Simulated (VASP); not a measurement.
Input of a VASP 6.6.1 run:

Contents of INCAR:

```
SYSTEM = HgS
  PREC = Accurate
  ENCUT = 520
  EDIFF = 1E-6
  ISMEAR = 0
  SIGMA = 0.012
  LREAL = .FALSE.
  LASPH = .TRUE.
  NELM = 100
  ALGO = Fast
  ISIF = 2
  LWAVE = .FALSE.
  LCHARG = .TRUE.
  GGA = PE
  LELF = .TRUE.
  LVHAR = .TRUE.
  NBANDS = 16
```

File KPOINTS:

```
regular mesh
0
G
  8 8 8
  0 0 0
```

The input POSCAR:

```
HgS
1.0
    0.0000000000      2.9258500000      2.9258500000
    2.9258500000      0.0000000000      2.9258500000
    2.9258500000      2.9258500000      0.0000000000
Hg S
1 1
Direct
    0.0000000000      0.0000000000      0.0000000000
    0.7500000000      0.7500000000      0.7500000000
```

Potentials or basis: VASP PAW PBE potentials, release 64 (Hg, S).

Launch:

```sh
$ cat potpaw_PBE.64/Hg/POTCAR potpaw_PBE.64/S/POTCAR > POTCAR
$ mpirun -np 1 vasp_std > vasp.out
```

(1) Predict the band gap on the k mesh.

(2) What does it give for the pressure?

## Answers

(1) none (metal or under the smearing width).

(2) 4.6 GPa.

The PBE single point behind this (2 atoms in its input) took 14 s of wall time on one MPI rank of AMD EPYC 9R45 (Zen 5). The host was shared, so the time is rough.
